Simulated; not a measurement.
Crystal: GaAs.

```
As Ga
1.0
     3.99359    0.00000    0.00000
    -1.99680    3.45855    0.00000
     0.00000    0.00000    6.58611
As Ga
2 2
Direct
  0.66667 0.33333 0.87402
  0.33333 0.66667 0.37402
  0.66667 0.33333 0.49998
  0.33333 0.66667 0.99998
```

Measurements of this composition are mostly on another form, of space group No. 216.

| Property | Result |
| --- | --- |
| Program | unnamed code |
| Task | relaxation of cell and atoms |
| Functional | revPBE |
| Potentials or basis | built-in PAW |
| Cutoff | 420 eV (not typed: the program's choice for these potentials) |
| k mesh | 8 × 8 × 4 |
| Occupations | fermi-dirac, width 0.05 eV |
| Spin | no spin polarisation |

At the start: volume 22.74 Å³/atom.

How do energy, volume and symmetry change on relaxing?

It ends after 5 steps and the volume is 24.23 Å³/atom (+6.6 %); space group P6_3mc (No. 186, to 0.05 Å).

The path:
```csv
step,energy change (eV),largest force (eV/Å),volume (Å³)
1,0.0000,0.0160,90.97
2,-0.0689,0.0078,95.76
3,-0.0712,0.0010,96.78
4,-0.0712,0.0001,96.93
5,-0.0725,0.0001,96.93
```

Final structure:
```cif
data_structure
_symmetry_space_group_name_H-M 'P 1'
_symmetry_Int_Tables_number 1
_cell_length_a 4.0807
_cell_length_b 4.0807
_cell_length_c 6.7214
_cell_angle_alpha 90.000
_cell_angle_beta 90.000
_cell_angle_gamma 120.000
_cell_volume 96.93
loop_
_atom_site_label
_atom_site_type_symbol
_atom_site_fract_x
_atom_site_fract_y
_atom_site_fract_z
_atom_site_occupancy
As1 As 0.66667 0.33333 0.87411 1
As2 As 0.33333 0.66667 0.37411 1
Ga1 Ga 0.66667 0.33333 0.49989 1
Ga2 Ga 0.33333 0.66667 0.99989 1
```

Caveat: the plane-wave basis is chosen anew once the cell has moved, so the energies of steps on either side of that aren't comparable; the PAW data sets come from PBE, with cores solved anew for the run's functional, which leaves a small shift of forces and pressure.

Run time: the revPBE cell relaxation behind this (4 atoms in its input) needed 45 s of wall time on 2 threads of Intel Xeon at 2.5 GHz (Skylake/Cascade Lake), with a peak memory of 0.42 GiB. The command was `dft run input.yaml --threads 2 --pin off --max-ram 5632MiB --backend cpu --events-out ev --progress --plain --runs-dir out`. The host was shared with other jobs. The program was a development build.
